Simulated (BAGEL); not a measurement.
**C4H6 (cyclobutene): a chain of runs**

Wanted: a single-point energy (HF/6-31G*), then the energy (NEVPT2(2,2)/6-31G*) of C4H6 (cyclobutene). 

The calculation is run with BAGEL 1.2.2.

**Measured values to compare with.**

From NIST CCCBDB, for the gas: dipole moment 0.13 D.

The runs below are set against these values where they give the same quantity.

## (1) Starting point

C4H6 has 10 atoms, charge 0, and is taken as a singlet. SMILES: `C1=CCC1`. Geometry: relaxed at PBE0-D4/def2-TZVP.

Bond lengths: C1–C2 1.334 Å, C2–C3 1.508 Å, C1–C4 1.508 Å, C3–C4 1.558 Å, C1–H5 1.084 Å, C2–H6 1.084 Å, C3–H7 1.093 Å, C3–H8 1.094 Å, C4–H9 1.093 Å, C4–H10 1.094 Å. Some angles: C1–C2–C3 94.3°, C2–C1–C4 94.3°, C2–C3–C4 85.7°, C1–C4–C3 85.7°, C1–C2–H6 133.5°, C3–C2–H6 132.2°, C2–C1–H5 133.5°, C4–C1–H5 132.2°, C2–C3–H7 115.8°, C2–C3–H8 115.8°.

## (2) The energy at HF/6-31G(d) (density fitting with svp-jkfit, spherical functions) (run 1)

Input file input.json:

```json
{ "bagel": [

{
  "title": "molecule",
  "basis": "6-31gs.json",
  "df_basis": "svp-jkfit",
  "angstrom": true,
  "geometry": [
    { "atom": "C", "xyz": [   -0.330000,    1.010500,   -0.386400 ] },
    { "atom": "C", "xyz": [   -1.095000,    0.121800,    0.249600 ] },
    { "atom": "C", "xyz": [    0.015700,   -0.884200,    0.415100 ] },
    { "atom": "C", "xyz": [    0.909300,    0.154000,   -0.327900 ] },
    { "atom": "H", "xyz": [   -0.516400,    1.994800,   -0.800900 ] },
    { "atom": "H", "xyz": [   -2.137500,    0.111500,    0.547000 ] },
    { "atom": "H", "xyz": [   -0.118800,   -1.833400,   -0.110700 ] },
    { "atom": "H", "xyz": [    0.317500,   -1.095900,    1.444600 ] },
    { "atom": "H", "xyz": [    1.737300,    0.553600,    0.264000 ] },
    { "atom": "H", "xyz": [    1.301000,   -0.184000,   -1.291300 ] }
  ]
},
{ "title": "hf" },
{ "title": "print", "file": "orbitals.molden", "orbitals": true }

]}
```

The basis set 6-31G* is read from a file made from the Basis Set Exchange's data (not shown).

Launch:

```bash
BAGEL_NUM_THREADS=1 BAGEL input.json > input.out
```

Output:

```text
* using 1 threads per process

  ===============================================================
  ===============================================================

  *** Geometry ***

  { "atom" : "C", "xyz" : [     -0.623610,      1.909568,     -0.730190 ] },
  { "atom" : "C", "xyz" : [     -2.069250,      0.230169,      0.471676 ] },
  { "atom" : "C", "xyz" : [      0.029669,     -1.670896,      0.784425 ] },
  { "atom" : "C", "xyz" : [      1.718328,      0.291018,     -0.619641 ] },
  { "atom" : "H", "xyz" : [     -0.975855,      3.769626,     -1.513482 ] },
  { "atom" : "H", "xyz" : [     -4.039290,      0.210704,      1.033680 ] },
  { "atom" : "H", "xyz" : [     -0.224499,     -3.464624,     -0.209193 ] },
  { "atom" : "H", "xyz" : [      0.599988,     -2.070951,      2.729898 ] },
  { "atom" : "H", "xyz" : [      3.283021,      1.046152,      0.498888 ] },
  { "atom" : "H", "xyz" : [      2.458534,     -0.347710,     -2.440203 ] },

  Number of auxiliary basis functions:      408

  Since a DF basis is specified, we compute 2- and 3-index integrals:
    o Being stored without compression. Storage requirement is 0.015 GB

  Number of basis functions:       68
  Number of electrons      :       30

    * METHOD: MOLECULE                             0.22

  *** RHF ***

  === Nuclear Repulsion ===
   113.6949357579

      * DIIS with orbital gradients will be used.

  === RHF iteration (6-31gs.json) ===
      0       -154.79746225          0.01704196           0.03
      1       -154.88434488          0.00666034           0.03
      2       -154.89714018          0.00197215           0.03
      3       -154.89841090          0.00018237           0.03
      4       -154.89842772          0.00005123           0.03
      5       -154.89842910          0.00001347           0.03
      6       -154.89842920          0.00000251           0.03
      7       -154.89842921          0.00000075           0.03
      8       -154.89842921          0.00000009           0.03
      9       -154.89842921          0.00000003           0.03
     10       -154.89842921          0.00000001           0.03
    * SCF iteration converged.

    * Permanent dipole moment:
           (   -0.007561,     0.006006,    -0.000739) a.u.

    * METHOD: HF                                   0.48

    * METHOD: PRINT                                0.01

  ===============================================================
```

Wall time 0.94 s (1 thread of Intel Xeon Platinum 8259CL at 2.50GHz (Skylake/Cascade Lake), shared host); peak memory 0.26 GiB.

## (3) A single-point energy at NEVPT2(2,2)/6-31G(d) (density fitting with svp-jkfit, spherical functions, 2 states averaged) (run 2)

Input file input.json:

```json
{ "bagel": [

{
  "title": "molecule",
  "basis": "6-31gs.json",
  "df_basis": "svp-jkfit",
  "angstrom": true,
  "geometry": [
    { "atom": "C", "xyz": [      -0.330000,       1.010500,      -0.386400 ] },
    { "atom": "C", "xyz": [      -1.095000,       0.121800,       0.249600 ] },
    { "atom": "C", "xyz": [       0.015700,      -0.884200,       0.415100 ] },
    { "atom": "C", "xyz": [       0.909300,       0.154000,      -0.327900 ] },
    { "atom": "H", "xyz": [      -0.516400,       1.994800,      -0.800900 ] },
    { "atom": "H", "xyz": [      -2.137500,       0.111500,       0.547000 ] },
    { "atom": "H", "xyz": [      -0.118800,      -1.833400,      -0.110700 ] },
    { "atom": "H", "xyz": [       0.317500,      -1.095900,       1.444600 ] },
    { "atom": "H", "xyz": [       1.737300,       0.553600,       0.264000 ] },
    { "atom": "H", "xyz": [       1.301000,      -0.184000,      -1.291300 ] }
  ]
},

{
  "title": "hf"
},

{
  "title": "nevpt2",
  "nstate": 2,
  "nact": 2,
  "nclosed": 14,
  "active": [15, 16],
  "maxiter": 200,
  "natocc": true,
  "ncore": 4,
  "istate": 0
}

]}
```

The basis set 6-31G* is read from a file made from the Basis Set Exchange's data (not shown).

Launch:

```bash
BAGEL_NUM_THREADS=1 BAGEL input.json > input.out
```

Output:

```text
* using 1 threads per process

  ===============================================================
  ===============================================================

  *** Geometry ***

  { "atom" : "C", "xyz" : [     -0.623610,      1.909568,     -0.730190 ] },
  { "atom" : "C", "xyz" : [     -2.069250,      0.230169,      0.471676 ] },
  { "atom" : "C", "xyz" : [      0.029669,     -1.670896,      0.784425 ] },
  { "atom" : "C", "xyz" : [      1.718328,      0.291018,     -0.619641 ] },
  { "atom" : "H", "xyz" : [     -0.975855,      3.769626,     -1.513482 ] },
  { "atom" : "H", "xyz" : [     -4.039290,      0.210704,      1.033680 ] },
  { "atom" : "H", "xyz" : [     -0.224499,     -3.464624,     -0.209193 ] },
  { "atom" : "H", "xyz" : [      0.599988,     -2.070951,      2.729898 ] },
  { "atom" : "H", "xyz" : [      3.283021,      1.046152,      0.498888 ] },
  { "atom" : "H", "xyz" : [      2.458534,     -0.347710,     -2.440203 ] },

  Number of auxiliary basis functions:      408

  Since a DF basis is specified, we compute 2- and 3-index integrals:
    o Being stored without compression. Storage requirement is 0.015 GB

  Number of basis functions:       68
  Number of electrons      :       30

    * METHOD: MOLECULE                             0.22

  *** RHF ***

  === Nuclear Repulsion ===
   113.6949357579

      * DIIS with orbital gradients will be used.

  === RHF iteration (6-31gs.json) ===
      0       -154.79746225          0.01704196           0.04
      1       -154.88434488          0.00666034           0.03
      2       -154.89714018          0.00197215           0.03
      3       -154.89841090          0.00018237           0.03
      4       -154.89842772          0.00005123           0.03
      5       -154.89842910          0.00001347           0.03
      6       -154.89842920          0.00000251           0.03
      7       -154.89842921          0.00000075           0.03
      8       -154.89842921          0.00000009           0.03
      9       -154.89842921          0.00000003           0.03
     10       -154.89842921          0.00000001           0.04
    * SCF iteration converged.

    * Permanent dipole moment:
           (   -0.007561,     0.006006,    -0.000739) a.u.

    * METHOD: HF                                   0.49

    * freezing 4 orbitals
  ---------------------------
      CASSCF calculation
  ---------------------------

    ==== Active orbitals : =====
         Orbital 15
         Orbital 16
    ============================

    * nstate   :      2
    * nclosed  :     14
    * nact     :      2
    * nvirt    :     52
  === CASSCF iteration (6-31gs.json) ===

    * Using the second-order algorithm

      0  0      -154.91426335     4.40e-03      0.01
      0  1      -154.54902567     0.00e+00      0.01

      1  0      -154.91369961     4.10e-05      0.21
      1  1      -154.55242225     0.00e+00      0.21

      2  0      -154.91377893     2.60e-06      0.21
      2  1      -154.55234437     0.00e+00      0.21

      3  0      -154.91378465     1.90e-07      0.21
      3  1      -154.55233866     0.00e+00      0.21

      4  0      -154.91378507     1.38e-08      0.20
      4  1      -154.55233825     0.00e+00      0.20

      5  0      -154.91378510     1.11e-09      0.14
      5  1      -154.55233822     0.00e+00      0.14

    * Second-order optimization converged. *

     guess   0:   closed 1.                   open ..
     guess   1:   closed ..                   open 11

  === FCI iteration ===

      0  0      -154.89705951     4.76e-02      0.00
      0  1      -154.55233822     3.65e-08      0.00

      1  0 *    -154.91378510     3.36e-16      0.00
      1  1 *    -154.55233822     1.58e-16      0.00

     * ci vector, state   0, <S^2> = 0.0000
       2.     0.9849031927
       .2    -0.1731060398

     * ci vector, state   1, <S^2> = 0.0000
       ab    -0.7071067812
       ba    -0.7071067812

  === DF-NEVPT2 calculation ===

    * 3-index integral transformation done
    * assembly done

      NEVPT2 state 0 correlation energy:   -0.4931698473      0.14

          (+0)     -0.3739064406
          (+0)'    -0.0289954806
          (+1)     -0.0152275879
          (+1)'    -0.0016531972
          (+2)     -0.0010466245
          (-1)     -0.0618643113
          (-1)'    -0.0053575698
          (-2)     -0.0051186354

      NEVPT2 state 0 total energy:       -155.4069549432

    * METHOD: NEVPT2                               1.30

  ===============================================================
```

It took 2.3 s on 1 thread of Intel Xeon Platinum 8259CL at 2.50GHz (Skylake/Cascade Lake), shared host; peak memory 0.26 GiB.

## (4) Results

| quantity | value |
| --- | --- |
| run 1, HF/6-31G*: total energy | -154.89843 Eh |
| run 1, HF/6-31G*: dipole moment | 0.02 D |
| run 1, HF/6-31G*: HOMO energy | -9.41 eV |
| run 1, HF/6-31G*: LUMO energy | 5.13 eV |
| run 1, HF/6-31G*: HOMO–LUMO gap | 14.54 eV |
| run 2, NEVPT2(2,2)/6-31G*: energy of root 0 | -155.40695 Eh |

What this shows: At HF/6-31G*: Experiment gives 0.13 D for the dipole moment (NIST CCCBDB), so the computed value is 0.11 D (81 %) too low.
